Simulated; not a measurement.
# Debugging a calculation of TiCo₂

Someone meant to compute TiCo₂ with PBE, plane waves and PAW and wrote this input.

```yaml
crystal:
  lattice:
    - [0.0, 3.352, 3.352]
    - [3.352, 0.0, 3.352]
    - [3.352, 3.352, 0.0]
  atoms:
    - { symbol: Ti, position: [0.125, 0.625, 0.125], spin: -0.35 }
    - { symbol: Ti, position: [0.75, 0.75, 0.75], spin: -0.35 }
    - { symbol: Co, position: [0.125, 0.125, 0.125], spin: 0.88 }
    - { symbol: Co, position: [0.625, 0.125, 0.125], spin: 0.88 }
    - { symbol: Co, position: [0.125, 0.125, 0.625], spin: 0.88 }
    - { symbol: Co, position: [0.5, 0.5, 0.5], spin: 0.88 }
basis:
  ecutwfc: 420
kpoints:
  mp_grid: { grid: [10, 10, 10] }
hamiltonian:
  xc: pbe
scf:
  occupations: { method: gaussian, width: 0.1 }
  max_iter: 52
output:
  forces: true
  stress: true
  eigenvalues: true
  populations: true
magnetization:
  spin_polarized: true
```

Command:

```bash
dft run input.yaml --threads 1 --pin off --max-ram 2560MiB --backend cpu --events-out ev --progress --plain --runs-dir out
```

The program printed (HF is the Harris–Foulkes energy, dr2 the density residual in eV):

```text
Crystal: 6 atoms, lattice volume = 75.326 Å³
Basis set: ecut = 420 eV, 1459 PW (Γ), exchange–correlation on 64×64×64 points (8 copies of the dense FFT grid, shifted against one another)
Bands: 58, of which v1, the nominal top of the filled ones, is band 46 counted from 1 (45 counted from 0)
Symmetry: 6 space group operations
Space group: R3m (ITA 160), of the structure as read, at distance tolerance 4.2e-5 Å
k-points: 116 of 1000 (time reversal used)
Initial density: superposition of atomic densities
Starting moments: Σ|m| = 4.22 μB on 6 of 6 sites
SCF iter   1: HF=-25503.176673 eV  Δρ=8.12e-2 (↑3.38e-2 ↓8.12e-2) dr2=5.07e0  dr2_m=1.01e0  M=3.380 μB ∫|m|=4.810 μB
spin=Collinear: Kerker preconditioning applied to the charge; magnetization (m = ρ↑ − ρ↓) channel mixes plain (no charge-response kernel on spin).
SCF iter   2: HF=-25501.799785 eV  Δρ=4.28e-2 (↑3.31e-2 ↓4.28e-2) dr2=2.02e0  dr2_m=6.99e-1  M=3.293 μB ∫|m|=4.869 μB
SCF iter   3: HF=-25503.405340 eV  Δρ=2.51e-2 (↑2.51e-2 ↓2.39e-2) dr2=1.19e0  dr2_m=2.74e-1  M=3.193 μB ∫|m|=4.893 μB
SCF iter   4: HF=-25504.702874 eV  Δρ=1.81e-2 (↑1.81e-2 ↓1.63e-2) dr2=8.00e-1  dr2_m=2.04e-2  M=2.984 μB ∫|m|=4.836 μB
   ...
SCF iter  14: HF=-25504.876640 eV  Δρ=9.72e-6 (↑1.98e-6 ↓9.72e-6) dr2=6.02e-8  dr2_m=1.18e-8  M=2.871 μB ∫|m|=5.007 μB
SCF iter  15: HF=-25504.876640 eV  Δρ=7.61e-6 (↑1.95e-6 ↓7.61e-6) dr2=4.39e-8  dr2_m=8.08e-9  M=2.871 μB ∫|m|=5.008 μB
SCF iter  16: F=-25504.876640 eV  HF=-25504.876640 eV  Δρ=4.38e-6 (↑1.97e-6 ↓4.38e-6) dr2=3.14e-8  dr2_m=1.56e-9  M=2.871 μB ∫|m|=5.008 μB
SCF 1 converged in 16 iterations: F = -25504.876640 eV  dr2 = 3.14e-8
SCF converged after 16 iterations
Magnetization: 2.8708 μB (47.4354 up, 44.5646 down)
Absolute magnetization: 5.0082 μB (∫|ρ↑−ρ↓|, with the PAW one-centre terms)
Per-site moments (μB) at R_I (Å): [(-0.2926, 0.9777), (-0.3694, 1.1464), (0.8301, 0.9777), (0.8301, 0.9777), (0.8301, 0.9777), (1.4244, 1.1464)]
Free energy (F): -25504.876640 eV
E sigma→0 (E₀):  -25504.860771 eV
Entropy (-TS):   -0.031739 eV (-5.290 meV/atom)
Fermi energy:    16.866384 eV
--- Forces (eV/Å), atoms counted from 1 ---
  atom   1  Ti    -0.18183738     0.18183738    -0.18183738
  atom   2  Ti     0.38507956    -0.38507956     0.38507956
  atom   3  Co    -0.04167980     0.16455684    -0.04167980
  atom   4  Co    -0.04167980     0.04167980    -0.16455684
  atom   5  Co    -0.16455684     0.04167980    -0.04167980
  atom   6  Co     0.04467861    -0.04467861     0.04467861
--- Stress (GPa, compression-positive) ---
       -0.023053       2.559509      -2.559509
        2.559509      -0.023053       2.559509
       -2.559509       2.559509      -0.023053
  P = ⅓ Tr σ = -0.0231 GPa (-0.231 kbar)
```

**Question.** What is the cause?
A. Two atoms' positions swapped
B. A functional's name that the program doesn't know
C. No spin polarisation on a magnet
D. A cutoff meant in rydberg typed as eV
E. An atom left out of the cell, with fixed occupations

**Answer.** A. Two unlike atoms sit on each other's sites. The cure is the atoms on their own sites.

Fix (which also takes the iteration limit of the reference run):

```diff
 crystal:
   atoms:
-    - { symbol: Ti, position: [0.125, 0.625, 0.125], spin: -0.35 }
-    - { symbol: Ti, position: [0.75, 0.75, 0.75], spin: -0.35 }
-    - { symbol: Co, position: [0.125, 0.125, 0.125], spin: 0.88 }
-    - { symbol: Co, position: [0.625, 0.125, 0.125], spin: 0.88 }
-    - { symbol: Co, position: [0.125, 0.125, 0.625], spin: 0.88 }
-    - { symbol: Co, position: [0.5, 0.5, 0.5], spin: 0.88 }
+    - { symbol: Ti, position: [0.5, 0.5, 0.5], spin: -0.36 }
+    - { symbol: Ti, position: [0.75, 0.75, 0.75], spin: -0.36 }
+    - { symbol: Co, position: [0.125, 0.125, 0.125], spin: 0.9 }
+    - { symbol: Co, position: [0.625, 0.125, 0.125], spin: 0.9 }
+    - { symbol: Co, position: [0.125, 0.125, 0.625], spin: 0.9 }
+    - { symbol: Co, position: [0.125, 0.625, 0.125], spin: 0.9 }
 scf:
-  max_iter: 52
```

With the mended input the run converges and gives a pressure of -3.54 GPa, no gap, site moments (μB) Ti -0.32 (×2), Co +0.80 (×4). The faulty run's energy lay 154 meV per atom higher.

The mended run took 53 s on 1 thread of Arm Neoverse V1 (shared host), peak memory 0.6 GiB.